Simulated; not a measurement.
# TiAs (P6_3/mmc): further runs

One crystal, TiAs, is run at these levels: PBE; tasks: single point.

Program: an electronic-structure code. These are calculated values, not measurements. Logs are shortened: lines on timing, memory, paths and dates and some standing lists are left out, and cuts for length are marked.

## (1) Starting point

It takes space group P6_3/mmc (No. 194, hexagonal). Conventional cell: a = 3.680 Å, b = 3.680 Å, c = 6.024 Å, α = 90.00°, β = 90.00°, γ = 120.00°. As (site symmetry -6m2) is surrounded by 6 Ti at 2.60 Å. Ti (site symmetry -3m) is surrounded by 6 As at 2.60 Å.

The cell is a database's computed one.

## (2) Single point, PBE

Input file input.yaml:

```yaml
crystal:
  lattice:
    - [3.6801875022, 0.0, 0.0]
    - [-1.8400937511, 3.1871358676, 0.0]
    - [0.0, 0.0, 6.02366704]
  atoms:
    - { symbol: As, position: [0.3333333333, 0.6666666667, 0.25] }
    - { symbol: As, position: [0.6666666667, 0.3333333333, 0.75] }
    - { symbol: Ti, position: [0.0, 0.0, 0.0] }
    - { symbol: Ti, position: [0.0, 0.0, 0.5] }
hamiltonian:
  xc: pbe
  pseudopotentials: { kind: paw }
kpoints:
  mp_grid: { grid: [8, 8, 5] }
scf:
  occupations: { method: gaussian, width: 0.03 }
output:
  forces: true
  stress: true
  eigenvalues: true
```

Potentials or basis: built-in PAW.

Launch:

```bash
> dft run input.yaml --threads 2 --pin off --max-ram 5632MiB --backend cpu --events-out ev --progress --plain --runs-dir out
```

What it wrote:

```text
Warning: RAYON_NUM_THREADS=2 ignored (pool sized by the plan → 2); use --threads N
Engine: dft, aarch64-unknown-linux-gnu
Pseudopotentials: kind: paw
Pseudopotential: As, paw, valence charge 15, recommended cutoff 420 eV (normal), As.paw
Pseudopotential: Ti, paw, valence charge 12, recommended cutoff 420 eV (normal), Ti.paw
Functional definition: PBE
  parameter kappa = 0.804
  parameter beta = 0.06672455060314922
  exchange = pbe_x(kappa = kappa, mu = beta*pi^2/3)
  correlation = pbe_c(beta = beta)
Crystal: 4 atoms, lattice volume = 70.653 Å³
Basis set: ecut = 420 eV, 1389 PW (Γ), exchange–correlation on 50×50×90 points (8 copies of the dense FFT grid, shifted against one another)
Bands: 33, of which v1, the nominal top of the filled ones, is band 27 counted from 1 (26 counted from 0)
Symmetry: 24 space group operations
Space group: P63/mmc (ITA 194), of the structure as read, at distance tolerance 4.1e-5 Å
k-points: 30 of 320
Non-local potential: As, projectors of the file, l = 0: 2, l = 1: 2, l = 2: 3, l = 3: 1
Non-local potential: Ti, projectors of the file, l = 0: 3, l = 1: 2, l = 2: 3, l = 3: 1
PAW form: soft (Blöchl's): semilocal exchange-correlation on the pseudo side does not see the compensation charge
PAW one-centre angular grid: As, 590 points (default); XC on 64 Gauss nodes
PAW one-centre angular grid: Ti, 590 points (default); XC on 64 Gauss nodes
Initial density: superposition of atomic densities (neutral atoms: chi_scale 0, normalization atom), corrected by the library's trained network
Initial wavefunctions: pseudopotential atomic-orbital guess
Functional: x = pbe(κ = 0.804, μ = 0.2195149727645171), c = pbe(β = 0.06672455060314922)
SCF iter   1: F=—  HF=-14715.251734 eV  |F-HF|=—  |Δ(HF+E_count)|=         —  Δρ=2.15e-3  dr2=2.78e-3  ethr=1.77e-3  ⟨swp⟩=6.0  Hψ=3624  notcnv=0
preconditioner: auto → Kerker (q_TF=auto, 2.609 Å⁻¹)  [metal: Δε(μ)=0.003 eV  Ē_g=5.953 eV  σ=0.030 eV  W_gap=0.06  n_scr=22 (ndim 8)  ℏωp=18.7 eV  f_vac=0.000  D(μ)=9.21/eV (n_scr^D=134)]
SCF iter   2: F=—  HF=-14715.251194 eV  |F-HF|=—  |Δ(HF+E_count)|=   5.40e-4  Δρ=1.17e-3  dr2=9.07e-4  ethr=5.15e-6  ⟨swp⟩=2.7  Hψ=2102  notcnv=0  defer=38
SCF iter   3: F=—  HF=-14715.251292 eV  |F-HF|=—  |Δ(HF+E_count)|=   9.79e-5  Δρ=3.44e-4  dr2=1.20e-4  ethr=1.68e-6  ⟨swp⟩=2.0  Hψ=1704  notcnv=0  defer=38
SCF iter   4: F=—  HF=-14715.251232 eV  |F-HF|=—  |Δ(HF+E_count)|=   6.00e-5  Δρ=1.61e-4  dr2=2.79e-5  ethr=2.22e-7  ⟨swp⟩=2.0  Hψ=1680  notcnv=0  defer=38
SCF iter   5: F=—  HF=-14715.251242 eV  |F-HF|=—  |Δ(HF+E_count)|=   1.01e-5  Δρ=5.69e-5  dr2=1.71e-6  ethr=5.17e-8  ⟨swp⟩=2.0  Hψ=1222  notcnv=0  defer=38
SCF iter   6: F=-14715.251242 eV  HF=-14715.251242 eV  |F-HF|=1.79e-8  |Δ(HF+E_count)|=   4.42e-7  Δρ=9.39e-6  dr2=4.47e-8  ethr=1.85e-10  ⟨swp⟩=5.8  Hψ=4147  notcnv=0
SCF 1 converged in 6 iterations: F = -14715.251242 eV  dr2 = 4.47e-8
SCF converged after 6 iterations
Free energy (F): -14715.251242 eV
Harris-Foulkes:  -14715.251242 eV  (|F-HF|=1.79e-8)
Internal energy: -14715.247055 eV  (E = F + TS)
E sigma→0 (E₀):  -14715.249149 eV
Entropy (-TS):   -0.004187 eV (-1.047 meV/atom)
Fermi energy:    13.349586 eV
--- Per-component energies (eV) ---
  E_band       = -704.075595
  E_kinetic    = 754.816429
  E_local      = -4720.300831  (includes V_loc(G=0)·N_el)
  E_nonlocal   = -1324.483751
  E_hartree    = 2435.561599
  E_xc         = -356.149903
  E_vxc        = -406.336570  (∫ρ·V_xc dr)
  E_paw        = -5766.488134  (= ΣΔE_a)
  E_vpaw       = 121.109536  (= ΣTr[D̂ρ^β])
  E_aug_tail   = 0.000264  (compensation charges beyond the density's cutoff)
  E_ewald      = -5738.202728
  E_smearing   = -0.004187  (= −TS)
  E_closure    = 0.000000  (closes the sum)
  Σ components = -14715.251242   (vs F -14715.251242, Δ=0.00e0)
--- Forces (eV/Å), atoms counted from 1 ---
  atom   1  As    -0.00000000    -0.00000000     0.00000000
  atom   2  As    -0.00000000     0.00000000     0.00000000
  atom   3  Ti     0.00000000     0.00000000    -0.00000000
  atom   4  Ti     0.00000000     0.00000000     0.00000000
  max |Σ_I F_I| component: 9.25e-18 eV/Å
--- Stress (GPa, compression-positive) ---
        0.506539      -0.000000       0.000000
        0.000000       0.506539       0.000000
        0.000000       0.000000       2.169949
  P = ⅓ Tr σ = 1.0610 GPa (10.610 kbar)
--- Band table (eV; the first three rows and the last of 30) ---
  k-point 0: bands = ["-44.0039", "-43.9759", "-22.0479", "-22.0479", "-22.0398", "-22.0398", "-22.0301", "-22.0301", "-22.0282", "-22.0270", "-22.0187", "-22.0187", "-20.3107", "-20.3107", "-20.2900", "-20.2805", "-20.2805", "-20.0132", "0.5184", "2.6150", "7.3543", "10.4499", "10.4499", "11.9732", "13.1263", "13.1263", "13.2687", "13.2687", "14.0974", "14.1404", "14.1404", "14.8410", "14.8410"]
  k-point 1: bands = ["-44.0012", "-43.9785", "-22.0476", "-22.0476", "-22.0418", "-22.0418", "-22.0280", "-22.0278", "-22.0278", "-22.0270", "-22.0193", "-22.0193", "-20.3078", "-20.3078", "-20.2834", "-20.2834", "-20.2640", "-20.0401", "0.6596", "2.3042", "7.8764", "10.5934", "10.5934", "11.7012", "12.5730", "12.5730", "13.2320", "13.2320", "13.8274", "14.2724", "14.2724", "15.3583", "15.3583"]
  k-point 2: bands = ["-43.9942", "-43.9856", "-22.0467", "-22.0467", "-22.0447", "-22.0447", "-22.0277", "-22.0273", "-22.0240", "-22.0240", "-22.0210", "-22.0210", "-20.3003", "-20.3003", "-20.2910", "-20.2910", "-20.1957", "-20.1102", "1.0644", "1.6670", "9.1187", "10.5918", "11.0168", "11.0168", "11.6963", "11.6963", "13.5271", "13.5271", "13.9348", "13.9348", "14.0022", "14.7819", "16.5072"]
  k-point 29: bands = ["-43.9894", "-43.9810", "-22.0518", "-22.0504", "-22.0454", "-22.0441", "-22.0239", "-22.0238", "-22.0217", "-22.0187", "-22.0172", "-22.0168", "-20.3599", "-20.3471", "-20.3366", "-20.3235", "-20.1696", "-20.0873", "2.6705", "2.6759", "8.4016", "8.5882", "9.5018", "10.0412", "10.6298", "10.6411", "13.4634", "13.5862", "14.2101", "14.5787", "14.7517", "14.9924", "15.2090"]
```

Wall time 1.6 s (2 threads of Arm Neoverse V2, shared host); peak memory 0.37 GiB.

Results:

| Property | Result |
| --- | --- |
| Free energy | -14715.2512 eV |
| Pressure | 1.1 GPa |
| Band gap on the k mesh | none (metal or under the smearing width) |

## (3) Single point, PBE

Edit input.yaml of step 2 so:

```diff
@@ -16,3 +16,3 @@
 scf:
-  occupations: { method: gaussian, width: 0.03 }
+  occupations: { method: gaussian, width: 0.016 }
 output:
```

Potentials or basis: built-in PAW.

Launch:

```bash
> dft run input.yaml --threads 2 --pin off --max-ram 5632MiB --backend cpu --events-out ev --progress --plain --runs-dir out
```

What it wrote:

```text
Warning: RAYON_NUM_THREADS=2 ignored (pool sized by the plan → 2); use --threads N
[... 9 set-up lines as earlier in the session ...]
Crystal: 4 atoms, lattice volume = 70.653 Å³
Basis set: ecut = 420 eV, 1389 PW (Γ), exchange–correlation on 50×50×90 points (8 copies of the dense FFT grid, shifted against one another)
Bands: 33, of which v1, the nominal top of the filled ones, is band 27 counted from 1 (26 counted from 0)
[... 2 set-up lines as earlier in the session ...]
k-points: 30 of 320
[... 8 set-up lines as earlier in the session ...]
SCF iter   1: F=—  HF=-14715.250059 eV  |F-HF|=—  |Δ(HF+E_count)|=         —  Δρ=2.11e-3  dr2=2.76e-3  ethr=1.77e-3  ⟨swp⟩=6.2  Hψ=3647  notcnv=0
preconditioner: auto → Kerker (q_TF=auto, 2.609 Å⁻¹)  [metal: Δε(μ)=0.003 eV  Ē_g=5.953 eV  σ=0.016 eV  W_gap=0.11  n_scr=22 (ndim 8)  ℏωp=18.7 eV  f_vac=0.000  D(μ)=12.11/eV (n_scr^D=196)]
SCF iter   2: F=—  HF=-14715.249505 eV  |F-HF|=—  |Δ(HF+E_count)|=   5.54e-4  Δρ=1.16e-3  dr2=9.12e-4  ethr=5.11e-6  ⟨swp⟩=2.7  Hψ=2102  notcnv=0  defer=40
SCF iter   3: F=—  HF=-14715.249596 eV  |F-HF|=—  |Δ(HF+E_count)|=   9.07e-5  Δρ=3.39e-4  dr2=1.17e-4  ethr=1.69e-6  ⟨swp⟩=2.0  Hψ=1701  notcnv=0  defer=40
SCF iter   4: F=—  HF=-14715.249534 eV  |F-HF|=—  |Δ(HF+E_count)|=   6.21e-5  Δρ=1.61e-4  dr2=2.76e-5  ethr=2.18e-7  ⟨swp⟩=2.0  Hψ=1680  notcnv=0  defer=40
SCF iter   5: F=—  HF=-14715.249542 eV  |F-HF|=—  |Δ(HF+E_count)|=   8.59e-6  Δρ=5.55e-5  dr2=1.63e-6  ethr=5.11e-8  ⟨swp⟩=2.0  Hψ=1219  notcnv=0  defer=40
SCF iter   6: F=-14715.249543 eV  HF=-14715.249543 eV  |F-HF|=1.91e-8  |Δ(HF+E_count)|=   4.13e-7  Δρ=9.76e-6  dr2=4.73e-8  ethr=1.85e-10  ⟨swp⟩=5.9  Hψ=4207  notcnv=0
SCF 1 converged in 6 iterations: F = -14715.249543 eV  dr2 = 4.73e-8
SCF converged after 6 iterations
Free energy (F): -14715.249543 eV
Harris-Foulkes:  -14715.249543 eV  (|F-HF|=1.91e-8)
Internal energy: -14715.247962 eV  (E = F + TS)
E sigma→0 (E₀):  -14715.248752 eV
Entropy (-TS):   -0.001581 eV (-0.395 meV/atom)
Fermi energy:    13.348651 eV
--- Per-component energies (eV) ---
  E_band       = -704.100915
  E_kinetic    = 754.809324
  E_local      = -4720.267526  (includes V_loc(G=0)·N_el)
  E_nonlocal   = -1324.489196
  E_hartree    = 2435.534738
  E_xc         = -356.149073
  E_vxc        = -406.335425  (∫ρ·V_xc dr)
  E_paw        = -5766.483765  (= ΣΔE_a)
  E_vpaw       = 121.116306  (= ΣTr[D̂ρ^β])
  E_aug_tail   = 0.000264  (compensation charges beyond the density's cutoff)
  E_ewald      = -5738.202728
  E_smearing   = -0.001581  (= −TS)
  E_closure    = -0.000000  (closes the sum)
  Σ components = -14715.249543   (vs F -14715.249543, Δ=0.00e0)
--- Forces (eV/Å), atoms counted from 1 ---
  atom   1  As     0.00000000    -0.00000000     0.00000000
  atom   2  As     0.00000000     0.00000000     0.00000000
  atom   3  Ti     0.00000000     0.00000000    -0.00000000
  atom   4  Ti     0.00000000     0.00000000     0.00000000
  max |Σ_I F_I| component: 4.63e-18 eV/Å
--- Stress (GPa, compression-positive) ---
        0.501882      -0.000000       0.000000
        0.000000       0.501882       0.000000
        0.000000       0.000000       2.151412
  P = ⅓ Tr σ = 1.0517 GPa (10.517 kbar)
--- Band table (eV; the first three rows and the last of 30) ---
  k-point 0: bands = ["-44.0047", "-43.9766", "-22.0483", "-22.0483", "-22.0403", "-22.0403", "-22.0306", "-22.0306", "-22.0286", "-22.0274", "-22.0192", "-22.0192", "-20.3121", "-20.3121", "-20.2893", "-20.2820", "-20.2820", "-20.0125", "0.5182", "2.6149", "7.3540", "10.4495", "10.4495", "11.9735", "13.1258", "13.1258", "13.2676", "13.2676", "14.0971", "14.1402", "14.1402", "14.8408", "14.8408"]
  k-point 1: bands = ["-44.0020", "-43.9793", "-22.0481", "-22.0481", "-22.0422", "-22.0422", "-22.0285", "-22.0283", "-22.0283", "-22.0275", "-22.0197", "-22.0197", "-20.3092", "-20.3092", "-20.2848", "-20.2848", "-20.2634", "-20.0395", "0.6594", "2.3040", "7.8761", "10.5930", "10.5930", "11.7013", "12.5723", "12.5723", "13.2316", "13.2316", "13.8272", "14.2718", "14.2718", "15.3581", "15.3581"]
  k-point 2: bands = ["-43.9950", "-43.9863", "-22.0472", "-22.0472", "-22.0452", "-22.0452", "-22.0281", "-22.0277", "-22.0245", "-22.0245", "-22.0215", "-22.0215", "-20.3017", "-20.3017", "-20.2924", "-20.2924", "-20.1950", "-20.1095", "1.0642", "1.6668", "9.1185", "10.5916", "11.0163", "11.0163", "11.6958", "11.6958", "13.5266", "13.5266", "13.9342", "13.9342", "14.0024", "14.7821", "16.5068"]
  k-point 29: bands = ["-43.9902", "-43.9817", "-22.0523", "-22.0509", "-22.0458", "-22.0445", "-22.0244", "-22.0242", "-22.0222", "-22.0191", "-22.0177", "-22.0172", "-20.3613", "-20.3485", "-20.3380", "-20.3249", "-20.1690", "-20.0867", "2.6702", "2.6756", "8.4015", "8.5880", "9.5019", "10.0413", "10.6294", "10.6408", "13.4629", "13.5856", "14.2100", "14.5786", "14.7507", "14.9913", "15.2082"]
```

Run time: 1.8 s. Hardware: 2 threads of Arm Neoverse V2, shared host; peak memory 0.37 GiB.

Results:

* Free energy: -14715.2495 eV
* Pressure: 1.1 GPa
* Band gap on the k mesh: none (metal or under the smearing width)

## (4) Single point, PBE

Edit input.yaml of step 3 so:

```diff
@@ -16,3 +16,3 @@
 scf:
-  occupations: { method: gaussian, width: 0.016 }
+  occupations: { method: gaussian, width: 0.017 }
 output:
```

Launch:

```bash
> dft run input.yaml --threads 2 --pin off --max-ram 5632MiB --backend cpu --events-out ev --progress --plain --runs-dir out
```

Wall time 1.6 s (2 threads of Arm Neoverse V2, shared host); peak memory 0.37 GiB.

The run converged. Its results:

```yaml
Free_energy: -14715.2496 eV
Pressure: 1.1 GPa
Band_gap_on_the_k_mesh: none (metal or under the smearing width)
```

Stress tensor (GPa, compression positive):
```
0.50 0.00 0.00
0.00 0.50 0.00
0.00 0.00 2.15
```

Levels at points of the mesh, in eV from the Fermi level:
| k point | band 24 | band 25 | band 26 | band 27 | band 28 | band 29 | band 30 | band 31 |
| --- | --- | --- | --- | --- | --- | --- | --- | --- |
| (0.00, 0.00, 0.00) | -1.38 | -0.22 | -0.22 | -0.08 | -0.08 | 0.75 | 0.79 | 0.79 |
| (0.00, -0.50, 0.00) | -3.06 | -2.93 | -1.54 | -1.46 | 0.56 | 1.01 | 1.05 | 1.28 |

## (5) Single point, PBE

Edit input.yaml of step 4 so:

```diff
@@ -16,3 +16,3 @@
 scf:
-  occupations: { method: gaussian, width: 0.017 }
+  occupations: { method: gaussian, width: 0.018 }
 output:
```

Launch:

```bash
> dft run input.yaml --threads 2 --pin off --max-ram 5632MiB --backend cpu --events-out ev --progress --plain --runs-dir out
```

It took 1.7 s on 2 threads of Arm Neoverse V2, shared host; peak memory 0.37 GiB.

The run converged. Its results:

```yaml
Free_energy: -14715.2497 eV
Pressure: 1.1 GPa
Band_gap_on_the_k_mesh: none (metal or under the smearing width)
```

Stress tensor (GPa, compression positive):
```
0.51 0.00 0.00
0.00 0.51 0.00
0.00 0.00 2.15
```

Levels at points of the mesh, in eV from the Fermi level:
```csv
k point,band 25,band 26,band 27,band 28,band 29,band 30
"(0.00, 0.00, 0.00)",-0.22,-0.22,-0.08,-0.08,0.75,0.79
"(0.00, -0.50, 0.00)",-2.93,-1.54,-1.46,0.56,1.01,1.05
```

## (6) The runs side by side

```csv
smearing,gap on the mesh (eV),pressure (GPa)
gaussian 0.03 eV,none,1.1
gaussian 0.016 eV,none,1.1
gaussian 0.017 eV,none,1.1
gaussian 0.018 eV,none,1.1
```

Alike in all rows: task single point; level PBE; potentials or basis built-in PAW; no spin polarisation; cell as given; k mesh 8 × 8 × 5; cutoff (eV) 420.

Every run on the cell as given and a fine mesh finds a metal.

Absolute energies hang on the potentials; compare differences alone.
